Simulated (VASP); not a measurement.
# HfS2 (P-3m1) in VASP: notebook

One crystal, HfS2, is run at these levels: PBE+D3(BJ), PBE+D4; tasks: relaxation of cell and atoms.

Everything below comes from runs of VASP 6.6.1. Logs are shortened: lines on timing, memory, paths and dates and some standing lists are left out, and cuts for length are marked.

## (1) The crystal as given

Symmetry: P-3m1, No. 164, trigonal system. Conventional cell: a = 3.640 Å, b = 3.640 Å, c = 6.056 Å, α = 90.00°, β = 90.00°, γ = 120.00°. Around Hf (site symmetry -3m) lie 6 S at 2.54 Å. S (site symmetry 3m) is surrounded by 3 Hf at 2.54 Å.

The cell is a database's computed one.

## (2) Relaxation of cell and atoms, PBE+D3(BJ)

File INCAR:

```
PREC = Accurate
ENCUT = 600
EDIFF = 1E-7
ISMEAR = -1
SIGMA = 0.05
LREAL = False
LASPH = True
NELM = 80
ALGO = Fast
ISIF = 3
LWAVE = False
LCHARG = False
GGA = PE
IVDW = 12
IBRION = 2
NSW = 60
EDIFFG = -0.01
```

File KPOINTS:

```
Automatic mesh
0
Gamma
  8 8 5
```

File POSCAR:

```
HfS2
1.0
    3.6396641800      0.0000000000      0.0000000000
   -1.8198320900      3.1520416411      0.0000000000
    0.0000000000      0.0000000000      6.0555624700
Hf S
1 2
Direct
    0.0000000000      0.0000000000      0.0000000000
    0.3333333333      0.6666666667      0.2360479500
    0.6666666667      0.3333333333      0.7639520500
```

Potentials or basis: VASP PAW PBE potentials, release 64 (Hf_pv, S).

The run is started by

```console
$ cat potpaw_PBE.64/Hf_pv/POTCAR potpaw_PBE.64/S/POTCAR > POTCAR
$ mpirun -np 1 vasp_std > vasp.out
```

OUTCAR:

```text
PREC = Accurate
   ENCUT = 600
   EDIFF = 1E-7
   ISMEAR = -1
   LREAL = False
   LASPH = True
   NELM = 80
   ISIF = 3
   GGA = PE
   IVDW = 12
   IBRION = 2
   NSW = 60
   EDIFFG = -0.01
 IVDW          = 12

 ion  position               nearest neighbor table
   1  0.000  0.000  0.000-   2 2.54   3 2.54   2 2.54   3 2.54   3 2.54   2 2.54
   2  0.333  0.667  0.236-   1 2.54   1 2.54   1 2.54
   3  0.667  0.333  0.764-   1 2.54   1 2.54   1 2.54

  LATTYP: Found a hexagonal cell.
 ALAT       =     3.6396641800
 C/A-ratio  =     1.6637695596

  Lattice vectors:

 A1 = (   3.6396641800,   0.0000000000,   0.0000000000)
 A2 = (  -1.8198320900,   3.1520416411,   0.0000000000)
 A3 = (   0.0000000000,   0.0000000000,   6.0555624700)

Analysis of symmetry for initial positions (statically):
=====================================================================
 Subroutine PRICEL returns:
 Original cell was already a primitive cell.

 Routine SETGRP: Setting up the symmetry group for a
 hexagonal supercell.

 Subroutine GETGRP returns: Found 12 space group operations
 (whereof 12 operations were pure point group operations)
 out of a pool of 24 trial point group operations.

The static configuration has the point symmetry D_3d.

Analysis of symmetry for dynamics (positions and initial velocities):
=====================================================================
 Subroutine PRICEL returns:
 Original cell was already a primitive cell.

 Routine SETGRP: Setting up the symmetry group for a
 hexagonal supercell.

 Subroutine GETGRP returns: Found 12 space group operations
 (whereof 12 operations were pure point group operations)
 out of a pool of 24 trial point group operations.

The dynamic configuration has the point symmetry D_3d.

 Subroutine INISYM returns: Found 12 space group operations
 (whereof 12 operations are pure point group operations),
 and found     1 'primitive' translations

----------------------------------------------------------------------------------------

                                     Primitive cell

  volume of cell :      69.4717

  direct lattice vectors                    reciprocal lattice vectors
     3.639664180  0.000000000  0.000000000     0.274750623  0.158627346  0.000000000
    -1.819832090  3.152041641  0.000000000     0.000000000  0.317254692  0.000000000
     0.000000000  0.000000000  6.055562470     0.000000000  0.000000000  0.165137426

  length of vectors
     3.639664180  3.639664180  6.055562470     0.317254692  0.317254692  0.165137426

  position of ions in fractional coordinates (direct lattice)
     0.000000000  0.000000000  0.000000000
     0.333333333  0.666666667  0.236047950
     0.666666667  0.333333333  0.763952050

  ion indices of the primitive-cell ions
   primitive index   ion index
                 1           1
                 2           2
                 3           3

----------------------------------------------------------------------------------------

 KPOINTS: Automatic mesh

Automatic generation of k-mesh.
 Grid dimensions read from file:
 generate k-points for:    8    8    5

 Generating k-lattice:

  Cartesian coordinates                     Fractional coordinates (reciprocal lattice)
     0.034343828  0.019828418  0.000000000     0.125000000  0.000000000  0.000000000
     0.000000000  0.039656836  0.000000000     0.000000000  0.125000000  0.000000000
     0.000000000  0.000000000  0.033027485     0.000000000  0.000000000  0.200000000

  Length of vectors
     0.039656836  0.039656836  0.033027485

  Shift w.r.t. Gamma in fractional coordinates (k-lattice)
     0.000000000  0.000000000  0.000000000

 Subroutine IBZKPT returns following result:
 ===========================================

 Found     40 irreducible k-points:

 Following reciprocal coordinates:
            Coordinates               Weight
  0.000000  0.000000  0.000000      1.000000
  0.125000 -0.000000  0.000000      6.000000
  0.250000 -0.000000  0.000000      6.000000
  0.375000 -0.000000  0.000000      6.000000
  0.500000 -0.000000  0.000000      3.000000
  0.125000  0.125000  0.000000      6.000000
[... 16 lines left out ...]
 -0.125000  0.500000  0.200000     12.000000
  0.250000  0.250000  0.200000     12.000000
 [... further k-points ...]
   k-points           NKPTS =     40   k-points in BZ     NKDIM =     40   number of bands    NBANDS=     15
   number of dos      NEDOS =    301   number of ions     NIONS =      3
   total plane-waves  NPLWV =  43200
   dimension x,y,z NGX =    30 NGY =   30 NGZ =   48
   dimension x,y,z NGXF=    60 NGYF=   60 NGZF=   96
   ions per type =               1   2
   NGX,Y,Z   is equivalent  to a cutoff of  13.70, 13.70, 13.18 a.u.
   NGXF,Y,Z  is equivalent  to a cutoff of  27.41, 27.41, 26.36 a.u.
 SYSTEM =  unknown system
   PREC   = accura    normal or accurate (medium, high low for compatibility)
   ISTART =      0    job   : 0-new  1-cont  2-samecut
   ICHARG =      2    charge: 1-file 2-atom 10-const
   ISPIN  =      1    spin polarized calculation?
   LNONCOLLINEAR =      F non collinear calculations
   LSORBIT =      F    spin-orbit coupling
   LASPH  =      T    aspherical Exc in radial PAW
   ENCUT  =  600.0 eV  44.10 Ry    6.64 a.u.   7.27  7.27 12.09*2*pi/ulx,y,z
   NELM   =     80;   NELMIN=  2; NELMDL= -5     # of ELM steps
   EDIFF  = 0.1E-06   stopping-criterion for ELM
   LREAL  =      F    real-space projection
   EDIFFG = -.1E-01   stopping-criterion for IOM
   NSW    =     60    number of steps for IOM
   IBRION =      2    ionic relax: 0-MD 1-quasi-New 2-CG
   NFREE  =      1    steps in history (QN), initial steepest desc. (CG)
   ISIF   =      3    stress and relaxation
   ISYM   =      2    0-nonsym 1-usesym 2-fastsym
   POTIM  = 0.5000    time-step for ionic-motion
   TEBEG  =    0.0;   TEEND  =   0.0 temperature during run
   PSTRESS=    0.0 pullay stress
   NELECT =      22.0000    total number of electrons
   NUPDOWN=      -1.0000    fix difference up-down
   EMIN   =  10.00;   EMAX   =-10.00  energy-range for DOS
   EFERMI =   0.00;   METHOD = LEGACY
   ISMEAR =    -1;   SIGMA  =   0.05  broadening in eV -4-tet -1-fermi 0-gaus
   EFERMI_NEDOS =   21; number of points for ismear=-14 and -15
   IALGO  =     68    algorithm
   IMIX   =      4    mixing-type and parameters
     AMIX     =   0.40;   BMIX     =  1.00
     AMIX_MAG =   1.60;   BMIX_MAG =  1.00
  volume/ion in A,a.u.               =      23.16       156.27
  Fermi-wavevector in a.u.,A,eV,Ry     =   1.115869  2.108686 16.941474  1.245163
  Thomas-Fermi vector in A             =   2.252478
   LORBIT       =      0    0 simple, 1 ext, 2 COOP (PROOUT), +10 PAW based schemes
   GGA     = PE    functional components
   LHFCALC =     F    Hartree Fock is set to
   AEXX    =    0.0000 exact exchange contribution
   IVDW    =    12    specifies the selected vdW correction
   LEPSILON=     F    determine dielectric tensor
   LRPA    =     F    only Hartree local field effects (RPA)
 conjugate gradient relaxation of ions
 non-spin polarized calculation
 RMM-DIIS sequential band-by-band and
  energy-cutoff  :      600.00
  volume of cell :       69.47
 maximum number of plane-waves:      2346
 NGX is ok and might be reduce to    30
   NGX = 15   NGY = 15   NGZ = 25

--------------------------------------- Ionic step        1  -------------------------------------------

 number of electron      22.0000001 magnetization

 Free energy of the ion-electron system (eV)
  ---------------------------------------------------
  ext. energy  EPLUGINS =         0.00000000
  ---------------------------------------------------
  free energy    TOTEN  =       -22.91026393 eV

  energy without entropy =      -22.91026352  energy(sigma->0) =      -22.91026373

------------------------ aborting loop because EDIFF is reached ----------------------------------------

 Edisp (eV)   -0.94690

 E8    (eV) :    -0.4072
[... 108 lines left out ...]
  FREE ENERGIE OF THE ION-ELECTRON SYSTEM (eV)
  ---------------------------------------------------
  free  energy   TOTEN  =       -23.8634546819 eV

  energy  without entropy=      -23.8634540460  energy(sigma->0) =      -23.86345436

 E-fermi :   3.6379     XC(G=0):  -9.5435

 val. band max:        3.0914784819   @ k =   0.0000   0.0000   0.0000
 cond. band min:       4.1913153194   @ k =   0.5000  -0.0000   0.4000
 fundamental gap:      1.0998368374
 Fermi energy:         3.6379274907

 k-point     1 :       0.0000    0.0000    0.0000
  band No.  band energies     occupation
      1     -27.5496      2.00000
      2     -27.4308      2.00000
      3     -27.4308      2.00000
      4      -9.9796      2.00000
      5      -8.3119      2.00000
      6      -1.6064      2.00000
      7       0.3960      2.00000
      8       0.3960      2.00000
      9       2.9857      2.00000
     10       3.0915      1.99996
     11       3.0915      1.99996
     12       5.1464      0.00000
     13       5.1464      0.00000
     14       5.7102      0.00000
[... 401 lines left out ...]
      2     -27.5210      2.00000
      3     -27.5066      2.00000
      4      -8.5329      2.00000
      5      -8.4381      2.00000
      6      -1.0018      2.00000
      7      -0.4458      2.00000
      8       0.2827      2.00000
      9       0.7428      2.00000
     10       0.9617      2.00000
     11       1.7924      2.00000
     12       5.6696      0.00000
     13       6.2533      0.00000
     14       7.2836      0.00000
     15       8.4602      0.00000

 [... further k-points ...]

[... ionic steps 4 to 11 ...]

--------------------------------------- Ionic step       12  -------------------------------------------

 number of electron      22.0000001 magnetization

------------------------ aborting loop because EDIFF is reached ----------------------------------------
[... 77 lines left out ...]
--------------------------------------- Ionic step       14  -------------------------------------------

 number of electron      22.0000001 magnetization

 Free energy of the ion-electron system (eV)
  ---------------------------------------------------
  ext. energy  EPLUGINS =         0.00000000
  ---------------------------------------------------
  free energy    TOTEN  =       -22.86042705 eV

  energy without entropy =      -22.86042300  energy(sigma->0) =      -22.86042502

 E-fermi :   4.1658     XC(G=0):  -9.8474

 val. band max:        3.7383572192   @ k =   0.0000   0.0000   0.0000
 cond. band min:       4.6437347434   @ k =   0.5000  -0.0000   0.4000
 fundamental gap:      0.9053775242
 Fermi energy:         4.1657644041

 k-point     1 :       0.0000    0.0000    0.0000
  band No.  band energies     occupation
      1     -27.0862      2.00000
      2     -26.9679      2.00000
      3     -26.9679      2.00000
      4      -9.5908      2.00000
      5      -7.7711      2.00000
      6      -1.3314      2.00000
      7       0.8582      2.00000
      8       0.8582      2.00000
      9       3.5762      1.99998
     10       3.5762      1.99998
     11       3.7384      1.99961
     12       5.6237      0.00000
     13       5.6237      0.00000
     14       6.1741      0.00000
[... 401 lines left out ...]
      2     -27.0576      2.00000
      3     -27.0436      2.00000
      4      -8.1168      2.00000
      5      -7.9581      2.00000
      6      -0.5665      2.00000
      7      -0.0419      2.00000
      8       0.6951      2.00000
      9       1.1887      2.00000
     10       1.4631      2.00000
     11       2.2496      2.00000
     12       6.1090      0.00000
     13       6.7339      0.00000
     14       7.7600      0.00000
     15       8.9677      0.00000

 [... further k-points ...]

------------------------ aborting loop because EDIFF is reached ----------------------------------------

 Edisp (eV)   -1.02632

 E8    (eV) :    -0.4428
[... 26 lines left out ...]
  FREE ENERGIE OF THE ION-ELECTRON SYSTEM (eV)
  ---------------------------------------------------
  free  energy   TOTEN  =       -23.8867512220 eV

  energy  without entropy=      -23.8867471658  energy(sigma->0) =      -23.88674919

 reached required accuracy - stopping structural energy minimisation
```

Run time: 3.7 min. Hardware: 1 thread of Intel Xeon 6975P-C (Granite Rapids), shared host; peak memory 0.25 GiB.

What came out:

```
Free energy                            : -23.8868 eV
Relaxed volume                         : 21.57 Å³/atom
Relaxed cell                           : a = 3.600 Å, b = 3.600 Å, c = 5.766 Å, α = 90.00°, β = 90.00°, γ = 120.00°
Space group after relaxing (to 0.05 Å) : P-3m1 (No. 164)
Energy gained by relaxing              : 9.9 meV/atom
Ionic steps                            : 14
Pressure after relaxing                : 0.0 GPa
Band gap on the k mesh                 : 0.91 eV, indirect (least direct gap 1.82 eV)
Dispersion energy per atom             : -0.342 eV
```

The path:
```
step  energy change (eV)  largest force (eV/Å)  pressure (GPa)  volume (Å³)
   1              0.0000                0.1608           -1.04        69.47
   2             -0.0062                0.3123            0.69        67.97
   3             -0.0063                0.2959            0.49        68.13
   4             -0.0119                0.1487            0.09        67.82
   5             -0.0133                0.0314           -0.21        67.57
   6             -0.0171                0.0281           -0.21        67.16
   7             -0.0259                0.0151           -0.16        65.95
   8             -0.0259                0.0274            0.26        63.50
   9             -0.0295                0.0148            0.00        64.85
  10             -0.0295                0.0064            0.09        64.52
  11             -0.0296                0.0086            0.07        64.62
  12             -0.0296                0.0101            0.06        64.68
  13             -0.0295                0.0285           -0.23        64.81
  14             -0.0296                0.0019            0.00        64.71
```

Final structure:
```yaml
crystal:
  lattice:
    - [3.59987, 0.00000, 0.00000]
    - [-1.79993, 3.11758, 0.00000]
    - [0.00000, 0.00000, 5.76584]
  atoms:
    - { symbol: Hf, position: [0.00000, 0.00000, 0.00000] }
    - { symbol: S, position: [0.33333, 0.66667, 0.25206] }
    - { symbol: S, position: [0.66667, 0.33333, 0.74794] }
```

Caveat: spin-orbit coupling is left out, which moves the levels of the heavy elements; an odd mesh through Γ misses points on the zone boundary, where band edges often lie.

## (3) Relaxation of cell and atoms, PBE+D4

File INCAR:

```
SYSTEM = HfS2
ALGO = Normal ; EDIFF = 1E-6
EDIFFG = -0.01 ; ENCUT = 600
GGA = PE ; IBRION = 2
ISIF = 3 ; ISMEAR = -1
IVDW = 13 ; LASPH = .TRUE.
LCHARG = .FALSE. ; LREAL = .FALSE.
LWAVE = .FALSE. ; NELM = 100
NSW = 60 ; PREC = Accurate
SIGMA = 0.05
```

File KPOINTS:

```
k-points
0
G
  8 8 5
  0 0 0
```

POSCAR is that of step 2.

Potentials or basis: VASP PAW PBE potentials, release 64 (Hf_pv, S).

The run is started by

```console
$ cat potpaw_PBE.64/Hf_pv/POTCAR potpaw_PBE.64/S/POTCAR > POTCAR
$ mpirun -np 1 vasp_std > vasp.out
```

It took 2 min on 1 thread of Intel Xeon 6975P-C (Granite Rapids), shared host; peak memory 0.24 GiB.

Results (log left out):

```yaml
Free_energy: -23.7060 eV
Relaxed_volume: 22.05 Å³/atom
Relaxed_cell: a = 3.611 Å, b = 3.611 Å, c = 5.856 Å, α = 90.00°, β = 90.00°, γ = 120.00°
Space_group_after_relaxing_to_0.05_Å: P-3m1 (No. 164)
Energy_gained_by_relaxing: 4.7 meV/atom
Ionic_steps: 11
Pressure_after_relaxing: 0.0 GPa
Band_gap_on_the_k_mesh: 1.02 eV, indirect (least direct gap 1.86 eV)
Dispersion_energy_per_atom: -0.275 eV
```

The path:
```tsv
step	energy change (eV)	largest force (eV/Å)	pressure (GPa)	volume (Å³)
1	0.0000	0.1497	-0.57	69.47
2	-0.0042	0.1836	0.24	68.64
3	-0.0044	0.1929	0.44	68.40
4	-0.0066	0.0392	-0.14	68.40
5	-0.0066	0.0281	-0.19	68.40
6	-0.0078	0.0273	-0.18	68.20
7	-0.0110	0.0235	-0.14	67.57
8	-0.0141	0.0156	0.01	66.32
9	-0.0142	0.0138	0.02	66.14
10	-0.0141	0.0257	-0.14	66.14
11	-0.0142	0.0002	-0.04	66.14
```

Final structure:
```xyz
3
Lattice="3.6114 0.0000 0.0000 -1.8057 3.1276 0.0000 0.0000 0.0000 5.8558" Properties=species:S:1:pos:R:3 pbc="T T T"
Hf    0.0000    0.0000    0.0000
S     0.0000    2.0851    1.4502
S     1.8057    1.0425    4.4055
```

Levels at points of the mesh, in eV from the valence-band top:
```csv
k point,band 7,band 8,band 9,band 10,band 11,band 12,band 13,band 14,band 15
"(0.00, 0.00, 0.00)",-2.79,-2.79,-0.09,-0.09,0.00,1.96,1.96,2.53,5.35
"(0.50, 0.00, 0.00)",-2.90,-2.59,-2.49,-2.04,-1.35,1.15,4.07,4.13,6.23
```

Caveat: spin-orbit coupling is left out, which moves the levels of the heavy elements; an odd mesh through Γ misses points on the zone boundary, where band edges often lie.

## (4) For comparison

An earlier run on the cell as given: functional PBEsol; potentials or basis VASP PAW PBE potentials, release 64 (Hf_pv, S); cutoff 520 eV; k mesh 8 × 8 × 5; occupations fermi-dirac, width 0.05 eV; no spin polarisation.

- Pressure: -1.9 GPa
- Largest force: 0.067 eV/Å
- Band gap on the k mesh: 1.13 eV, indirect (least direct gap 1.85 eV)

## (5) The runs side by side

```csv
task,level,cell,cutoff (eV),ladder,gap on the mesh (eV),pressure (GPa),relaxed volume (Å³/atom)
relaxation of cell and atoms,PBE+D3(BJ),relaxed,600,-,0.91,0.0,21.57
relaxation of cell and atoms,PBE+D4,relaxed,600,-,1.02,0.0,22.05
single point,PBEsol,as given,520,free,1.13,-1.9,-
```

Alike in all rows: potentials or basis VASP PAW PBE potentials, release 64 (Hf_pv, S); no spin polarisation; k mesh 8 × 8 × 5; smearing fermi-dirac 0.05 eV.

Caveats: spin-orbit coupling is left out, which moves the levels of the heavy elements; an odd mesh through Γ misses points on the zone boundary, where band edges often lie; the PAW data sets were made with another functional, which shifts forces and pressure a little (some runs); this functional lacks dispersion, which binds the layers, so the pressure and a relaxed spacing across them are unreliable (some runs).

Total energies depend on the potentials used, so only differences within one code and one set of settings carry meaning.
